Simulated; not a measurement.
Crystal: BiRh.

```
Bi Rh
1.0
     4.09400    0.00000    0.00000
    -2.04700    3.54551    0.00000
     0.00000    0.00000    5.66300
Bi Rh
2 2
Direct
  0.66667 0.33333 0.75000
  0.33333 0.66667 0.25000
  0.00000 0.00000 0.50000
  0.00000 0.00000 0.00000
```

Base run:

| Quantity | Value |
| --- | --- |
| Program | unnamed code |
| Functional | PBEsol |
| Potentials or basis | all-electron LAPW, scalar-relativistic |
| Cutoff | 270 eV |
| Density cutoff | 1080 eV |
| Basis error allowed | 0.001 eV/atom |
| k mesh | 8 × 8 × 5 |
| Occupations | fermi-dirac, width 0.05 eV |
| Spin | no spin polarisation |

Its results: pressure 0.4 GPa.

After a change of settings the same cell gave: pressure 3.0 GPa. Which change was it?
A. functional from PBEsol to r2SCAN; basis error allowed from 0.001 eV/atom to 0.002 eV/atom
B. basis error allowed from 0.001 eV/atom to 0.002 eV/atom
C. functional from PBEsol to LDA; basis error allowed from 0.001 eV/atom to 0.002 eV/atom

A.

Not every run made on this cell is shown here.

Time and hardware: 4 timed runs behind this (inputs of 4 atoms) needed 51 to 81 s of wall time each, on 2 threads of AMD EPYC (Zen 3) or Intel Xeon at 2.5 GHz (Skylake/Cascade Lake). The hosts were shared with other jobs. The program was a development build.
